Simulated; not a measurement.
Space group P4/nmm:1 (No. 129). a = 4.391 Å, b = 4.391 Å, c = 9.042 Å, α = 90.00°, β = 90.00°, γ = 90.00°
```json
{"atom": "Sr", "site": "2c", "symmetry": "4mm", "x": "0.0000", "y": "0.5000", "z": "0.6661"}
{"atom": "Sn", "site": "2c", "symmetry": "4mm", "x": "0.5000", "y": "0.0000", "z": "0.9474"}
{"atom": "P", "site": "2c", "symmetry": "4mm", "x": "0.0000", "y": "0.5000", "z": "0.3272"}
```

Equation of state of this SrSnP structure (not necessarily the ground state), with shape and atoms relaxed at each volume where symmetry leaves them free. It has no gap at any of these volumes. Theory: DFT PBE, scalar-relativistic, plane waves, PAW.

Plane waves to 420 eV, a k mesh through Γ of 8×8×4 on the computed 6-atom cell and Gaussian smearing (0.10 eV); no spin polarisation.

```tsv
V (Å³/atom)	E − E(largest V) (meV/atom)	P (GPa)
25.564	35.87	6.91
26.436	4.28	4.76
27.307	-16.49	2.93
28.179	-27.99	1.35
29.050	-31.57	0.00
29.922	-28.38	-1.14
30.793	-19.43	-2.12
31.955	0.00	-3.20
```

Question: Fit a third-order Birch–Murnaghan equation to E(V).

Answer: V0 = 29.05 Å³/atom, B0 = 41 GPa, B0' = 4.2.

Cost: 8 runs of about 11 core-minutes in all, on Arm Neoverse V2 (shared hosts).